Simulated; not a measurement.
What spin–orbit coupling does to the bands of NbN

```xyz
2
Lattice="2.9400 0.0000 0.0000 -1.4700 2.5461 0.0000 0.0000 0.0000 2.7900" Properties=species:S:1:pos:R:3 pbc="T T T"
Nb    0.0000    0.0000    1.3950
N     1.4700    0.8487    0.0000
```

Atom numbers follow the list: Nb1, N2.

The cell comes from COD entry 1539262, which wasn't checked; take it as a given geometry.

Methods: DFT, PBE, all-electron LAPW, scalar-relativistic; DFT, PBE, all-electron LAPW, Dirac equation with spin-orbit coupling.

Settings: a Γ-centred 16×16×15 k mesh, Fermi–Dirac smearing of 0.05 eV, basis error target 0.25 meV/atom, no spin polarisation.

Levels between -6 and 2 eV, each run counted from its own valence-band top where it has a gap, else its Fermi level. Scalar levels are listed once for both spins; with the coupling every spinor state is counted. Levels near the edges of the range can cross them.

Problem. At Γ (0.000, 0.000, 0.000) the scalar-relativistic levels are -4.68 (×2), -4.07, -2.32. What are they with spin–orbit coupling?

Solution. -4.70 (×2), -4.67 (×2), -4.07 (×2), -2.33 (×2).

Problem. At H (0.333, 0.333, 0.500) the scalar-relativistic levels are -3.26, -0.24. What are they with spin–orbit coupling?

Solution. -3.26 (×2), -0.24, -0.24.

Problem. At K (0.333, 0.333, 0.000) the scalar-relativistic levels are -5.29, -4.75, -0.10, 0.94, 1.04. What are they with spin–orbit coupling?

Solution. -5.38, -5.20, -4.76, -4.74, -0.15, -0.05, 0.88, 0.94, 1.06, 1.07.

Of two timed runs behind this (inputs of 2 atoms), the shorter took 85 s of wall time and the longer 3.3 min, on one thread (processor not recorded). The program was a development build.
